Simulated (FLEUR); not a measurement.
EuMn2P2: single point with PBEsol

**What was measured.**

From “Magnetic phase crossover in strongly correlated EuMn2P2”, 2022, arxiv:2209.01707, for a bulk crystal of EuMn2P2: band gap 0.2 eV (from transport).

EuMn2P2:

```xyz
5
Lattice="4.1430 0.0000 0.0000 -2.0715 3.5879 0.0000 0.0000 0.0000 7.0340" Properties=species:S:1:pos:R:3 pbc="T T T"
Eu    0.0000    0.0000    0.0000
Mn    2.0715    1.1960    2.6729
Mn    0.0000    2.3920    4.3611
P     2.0715    1.1960    5.2052
P     0.0000    2.3920    1.8288
```

```json
{"Program": "FLEUR MaX-R8.1 (later development tree)", "Task": "single point", "Functional": "PBEsol", "Potentials or basis": "all-electron", "Basis": "FLAPW", "Kmax": "4.8 1/bohr", "k mesh": "8 × 8 × 4", "Occupations": "fermi-dirac, width 0.05 eV", "Spin": "collinear spin, ferromagnetic start", "Starting moments": "[7.0, 4.001, 4.001, 0.0, 0.0] μB"}
```

```yaml
Largest_force: 1.039 eV/Å
Band_gap_on_the_k_mesh: none (metal or under the smearing width)
Net_moment: 13.77 μB per cell
Site_moments: Eu +6.66; Mn +3.34; P -0.09 μB
Valence_electrons_inside_the_program's_atomic_spheres: Eu 14.83; Mn 13.48; P 8.84 (radii Eu 2.66, Mn 2.31, P 2.04 bohr)
```

Forces on the atoms (eV/Å):
```
Eu   0.000  0.000  0.000
Mn   0.000  0.000  0.207
Mn   0.000  0.000 -0.207
P    0.000  0.000 -1.039
P    0.000  0.000  1.039
```

Levels at points of the mesh, in eV from the Fermi level:
Spin up:
```tsv
k point	band 39	band 40	band 41	band 42	band 43	band 44
(0.00, 0.00, 0.00)	-0.15	-0.15	1.23	1.39	1.46	1.46
(0.00, 0.00, 0.50)	-0.29	-0.05	-0.05	0.94	0.94	2.18
(0.00, 0.50, 0.00)	-0.36	-0.34	-0.20	-0.18	0.06	1.93
(0.00, 0.50, 0.50)	-0.37	-0.34	-0.33	0.43	0.77	1.34
```
Spin down:
```tsv
k point	band 24	band 25	band 26	band 27	band 28	band 29	band 30	band 31	band 32	band 33
(0.00, 0.00, 0.00)	-2.26	-2.26	-2.14	-0.09	-0.09	1.17	1.26	1.26	1.89	2.11
(0.00, 0.00, 0.50)	-2.60	-2.06	-2.06	0.14	0.14	0.95	0.95	1.25	1.41	1.63
(0.00, 0.50, 0.00)	-2.53	-2.44	-2.08	-0.60	0.00	0.15	0.85	0.91	1.21	1.40
(0.00, 0.50, 0.50)	-2.45	-2.26	-2.16	-0.07	-0.07	-0.06	0.51	1.11	1.17	1.50
```

Core levels (eV from the Fermi level):
```
atom                                                                                                                                                                                                        levels
1 Eu  1s1/2 -48297.1, 2s1/2 -7923.7, 2p1/2 -7517.3, 2p3/2 -6869.7, 3s1/2 -1741.2, 3p1/2 -1565.6, 3p3/2 -1433.8, 4s1/2 -344.3, 3d3/2 -1129.7, 3d5/2 -1101.0, 4p1/2 -276.5, 4p3/2 -247.3, 4d3/2 -135.8, 4d5/2 -130.5
2 Mn                                                                                                                                                       1s1/2 -6414.6, 2s1/2 -736.8, 2p1/2 -630.2, 2p3/2 -619.8
3 Mn                                                                                                                                                       1s1/2 -6414.6, 2s1/2 -736.8, 2p1/2 -630.2, 2p3/2 -619.8
 4 P                                                                                                                                                                                   1s1/2 -2074.2, 2s1/2 -167.7
 5 P                                                                                                                                                                                   1s1/2 -2074.2, 2s1/2 -167.7
```

Wall time 25 min on 4 MPI ranks on Intel(R) Xeon(R) Platinum 8488C (Sapphire Rapids) (shared host).

A measured gap of EuMn2P2 is 0.2 eV (from transport; “Magnetic phase crossover in strongly correlated EuMn2P2”, 2022, arxiv:2209.01707); the calculated 0.00 eV misses it by -0.20 eV. Spin-orbit coupling on Eu is left out. The value is that of PBEsol on a finite k mesh, which can miss the band edges, without temperature or zero-point motion. Semilocal functionals fall short of measured gaps as a rule. The run's magnetic order (collinear spin, ferromagnetic start) needn't be the measured crystal's.

Caveat: spin-orbit coupling is left out, which moves the levels of the heavy elements; without U or exact exchange the f levels are misplaced, which can close gaps and shift moments and volumes; only a ferromagnetic start was run, and an antiferromagnetic order may lie lower in energy; forces of over 1 eV/Å show positions far from the minimum, so gaps and moduli don't describe the material at rest. The state reached can hang on the start; a lower one may exist.
